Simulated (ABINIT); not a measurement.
A run of ABINIT 10.8.3 (patched build):

Contents of run.abi:

```
# Pseudopotentials
pp_dirpath "./"
pseudos "Ba.upf, C.upf"

# Structure
acell 9.0471413271 9.0471413271 9.0471413271
rprim
    -0.4602615400     0.4602615400     0.7591565251
     0.4602615400    -0.4602615400     0.7591565251
     0.4602615400     0.4602615400    -0.7591565251
ntypat 2
znucl 56 6
natom 3
typat 1 2 2
xred
     0.0000000000     0.0000000000     0.0000000000
     0.4129920000     0.4129920000     0.0000000000
     0.5870080000     0.5870080000     0.0000000000

# Plane-wave basis
ecut 1115.666836 eV

# k points
kptopt 1
ngkpt 7 7 7
nshiftk 1
shiftk 0.0 0.0 0.0

# Exchange and correlation
ixc -116133

# Bands and occupations
nband 13
occopt 3
tsmear 0.05 eV

# SCF cycle
nstep 100
tolvrs 1.0e-10

# Output
iomode 3
prtwf 0
prteig 0
prtebands 0
enunit 2
prtden 1
prtvha 1
prtvclmb 1
prtpot 1
prtelf 1
```

Potentials or basis: PseudoDojo NC SR PBEsol v0.4 stringent.

Run with:

```bash
$ mpirun --bind-to none -np 4 abinit run.abi > log 2>&1
```

Hardware: 4 MPI ranks on Arm Neoverse V2, on a shared host.

Problem. Estimate the wall time of this run.

Solution. Wall time 32 s on 4 MPI ranks on Arm Neoverse V2 (shared host), peak memory 0.44 GiB a rank. Counts: scf iterations 11, mpi ranks 4, k points 40, bands 13, plane waves 6009.
